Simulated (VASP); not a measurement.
**MnNi3 under changes of volume**

One of the cells (10.285 Å³/atom); the others are scaled copies at fixed shape and fractional positions:

```xyz
4
Lattice="3.4522 0.0000 0.0000 0.0000 3.4522 0.0000 0.0000 0.0000 3.4522" Properties=species:S:1:pos:R:3 pbc="T T T"
Ni    1.7261    1.7261    0.0000
Ni    1.7261    0.0000    1.7261
Ni    0.0000    1.7261    1.7261
Mn    0.0000    0.0000    0.0000
```

```yaml
Program: VASP 6.6.1
Functional: LDA
Potentials_or_basis: VASP PAW LDA potentials, release 64 (Ni, Mn_pv)
Cutoff: 520 eV
k_mesh: 6 × 6 × 6
Occupations: fermi-dirac, width 0.05 eV
Spin: collinear spin, ferromagnetic start
Starting_moments: "[1.0, 1.0, 1.0, 4.0] μB"
```

```csv
volume (Å³/atom),energy over the lowest point (meV/atom),pressure (GPa),moment (μB per cell)
9.874,13.06,10.8,3.56
10.079,3.06,5.1,3.63
10.285,0.00,0.0,3.71
10.491,3.04,-4.4,3.81
10.697,?,?,?
```

Question: What does the run at 10.697 Å³/atom give?

Answer: Energy over the lowest point 11.40 meV/atom; pressure -8.3 GPa; moment 3.92 μB per cell.

Worked out: A Birch-Murnaghan fit of order 2 (a polynomial in V^(-2/3)) to the other rows has its minimum at 10.28 Å³/atom with B0 = V·E''(V) = 242 GPa. It gives 11.78 meV/atom at 10.697 Å³/atom, against the run's 11.40, and -dE/dV = -8.8 GPa, against -8.3. A straight line through the other rows of the moment, of slope 0.404 μB per Å³/atom, extrapolates to 3.89 μB, against the run's 3.92.

Energies are extrapolated to zero smearing.

Run times: 5 timed runs behind this (LDA equation of state; inputs of 4 atoms) took 23 to 33 s of wall time each (median 26 s), on 2 MPI ranks of Intel Xeon Platinum 8259CL (Skylake/Cascade Lake). Launch command: `mpirun -np 2 vasp_std > vasp.out`. The hosts were shared, so the times are rough.
